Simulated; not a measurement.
Set up this calculation, as the native input.

```yaml
Task: single point
Functional: PBE
Potentials_or_basis: built-in PAW
Cutoff: "420 eV (not typed: the program's choice for these potentials)"
k_mesh: 4 × 4 × 3
Occupations: fermi-dirac, width 0.05 eV
Spin: no spin polarisation
```

Crystal: SiO2.

```
Si O
1.0
     5.06052    0.00000    0.00000
    -2.53026    4.38254    0.00000
     0.00000    0.00000    5.54135
Si O
3 6
Direct
  0.50000 0.00000 0.00000
  0.50000 0.50000 0.66667
  0.00000 0.50000 0.33333
  0.20861 0.79139 0.16667
  0.20861 0.41721 0.50000
  0.41721 0.20861 0.83333
  0.79139 0.20861 0.16667
  0.79139 0.58279 0.50000
  0.58279 0.79139 0.83333
```

The cell comes from a database or a generator and needn't be the stable form of this composition.

These files were run (other wordings do the same):

input.yaml

```yaml
crystal:
  lattice:
    - [5.0605222284, 0.0, 0.0]
    - [-2.5302611142, 4.3825408062, 0.0]
    - [0.0, 0.0, 5.54135331]
  atoms:
    - { symbol: Si, position: [0.5, 0.0, 0.0] }
    - { symbol: Si, position: [0.5, 0.5, 0.6666666667] }
    - { symbol: Si, position: [0.0, 0.5, 0.3333333333] }
    - { symbol: O, position: [0.20860537, 0.79139463, 0.1666666667] }
    - { symbol: O, position: [0.20860537, 0.41721074, 0.5] }
    - { symbol: O, position: [0.41721074, 0.20860537, 0.8333333333] }
    - { symbol: O, position: [0.79139463, 0.20860537, 0.1666666667] }
    - { symbol: O, position: [0.79139463, 0.58278926, 0.5] }
    - { symbol: O, position: [0.58278926, 0.79139463, 0.8333333333] }
hamiltonian:
  xc: pbe
  pseudopotentials: { kind: paw }
kpoints:
  mp_grid: { grid: [4, 4, 3] }
scf:
  occupations: { method: fermi_dirac, width: 0.05 }
output:
  forces: true
  stress: true
  eigenvalues: true
  write_density: true
  write_potential: true
  elf: true
  volumetric_format: npy
```

Potentials or basis: built-in PAW.

Command:

```bash
$ dft run input.yaml --threads 4 --pin off --max-ram 11264MiB --backend cpu --events-out ev --progress --plain --runs-dir out
```

It gave:

```json
{
 "Pressure": "5.0 GPa",
 "Largest force": "0.248 eV/Å",
 "Band gap on the k mesh": "5.72 eV, indirect (least direct gap 5.91 eV)"
}
```

Caveat: odd divisions of the mesh miss points on the zone boundary, where band edges often lie, so the gap on the mesh can be too wide; the pressure holds a Pulay correction of +0.6 GPa for the finite cutoff.

Wall time 1.4 s on 4 threads of Arm Neoverse V1, with other jobs on the host, peak memory 0.37 GiB.
